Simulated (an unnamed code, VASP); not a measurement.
Two plane-wave programs on CaO2

The input INCAR:

```
PREC     = Accurate       # precision mode
ENCUT    = 520            # plane-wave cutoff, eV
EDIFF    = 1E-7           # SCF threshold, eV
ISMEAR   = -1             # smearing method
SIGMA    = 0.05           # smearing width, eV
LREAL    = F              # projectors in reciprocal space
LASPH    = T              # aspherical terms in the spheres
NELM     = 80             # most SCF steps
ALGO     = Normal         # electronic algorithm
ISIF     = 2              # what is computed and relaxed
LWAVE    = F              # write WAVECAR
LCHARG   = T              # write CHGCAR
GGA      = PE             # functional
LELF     = T              # ELF
LVHAR    = T            
NBANDS   = 18             # bands
```

Contents of KPOINTS:

```
regular mesh
0
Gamma
  11 11 11
```

File POSCAR:

```
CaO2
1.0
   -1.6401221511      1.6401221511      3.3575684600
    1.6401221511     -1.6401221511      3.3575684600
    1.6401221511      1.6401221511     -3.3575684600
Ca O
1 2
Direct
    0.5139270000      0.4950050000      0.0051440000
    0.1128860000      0.1086200000     -0.0054830000
    0.8950680000      0.8861550000      0.0129350000
```

input.yaml

```yaml
crystal:
  lattice:
    - [-1.6401221511, 1.6401221511, 3.35756846]
    - [1.6401221511, -1.6401221511, 3.35756846]
    - [1.6401221511, 1.6401221511, -3.35756846]
  atoms:
    - { symbol: Ca, position: [0.513927, 0.495005, 0.005144] }
    - { symbol: O, position: [0.112886, 0.10862, -0.005483] }
    - { symbol: O, position: [0.895068, 0.886155, 0.012935] }
hamiltonian:
  xc: pbe
  pseudopotentials: { kind: paw }
kpoints:
  mp_grid: { grid: [11, 11, 11] }
scf:
  occupations: { method: fermi_dirac, width: 0.05 }
output:
  forces: true
  stress: true
  eigenvalues: true
```

Change from the starting cell: atoms moved at random, drawn with an rms of 0.05 Å.

Alike in both runs: task single point; functional PBE; k mesh 11 × 11 × 11; occupations fermi-dirac, width 0.05 eV; no spin polarisation.

|  | VASP | unnamed code |
| --- | --- | --- |
| version | VASP 6.6.1 | unnamed code |
| potentials or method | VASP PAW PBE potentials, release 64 (Ca_sv, O) | unnamed-code PAW |
| plane-wave cutoff (eV) | 520 | 420 |
| valence electrons in the cell | 22 | 22 |

VASP gave:

```
gap on the k mesh at the Fermi level (eV)       : 2.59
least direct gap on the mesh (eV)               : 2.73
pressure (GPa)                                  : 2.0
largest component of the traceless stress (GPa) : 2.11
rms of the force components (eV/Å)              : 0.330
```

Q: What did the unnamed code give for the same quantities?

A: gap on the k mesh at the Fermi level (eV): 2.62; least direct gap on the mesh (eV): 2.76; pressure (GPa): 1.3; largest component of the traceless stress (GPa): 2.33; rms of the force components (eV/Å): 0.400.

Atom by atom the forces differ by 0.070 eV/Å (rms over components).

Caveats: an odd mesh through Γ misses points on the zone boundary, where band edges often lie (VASP); odd divisions of the mesh miss points on the zone boundary, where band edges often lie, so the gap on the mesh can be too wide (unnamed code); the pressure holds a Pulay correction of +0.7 GPa for the finite cutoff (unnamed code).

Run times:

|  | VASP | unnamed code |
| --- | --- | --- |
| wall time | not given | 16 s |
| run on | 1 core | 2 threads |
| processor | Intel Xeon Platinum 8488C (Sapphire Rapids) | Arm Neoverse V1 |
| launch command | `mpirun -np 1 vasp_std > vasp.out` | `dft run input.yaml --threads 2 --pin off --max-ram 5120MiB --backend cpu --events-out ev --progress --plain --runs-dir out` |

Each time is that of a single run on a shared host, so it is rough. A run may also have computed things that aren't shown. The unnamed code was a development build.
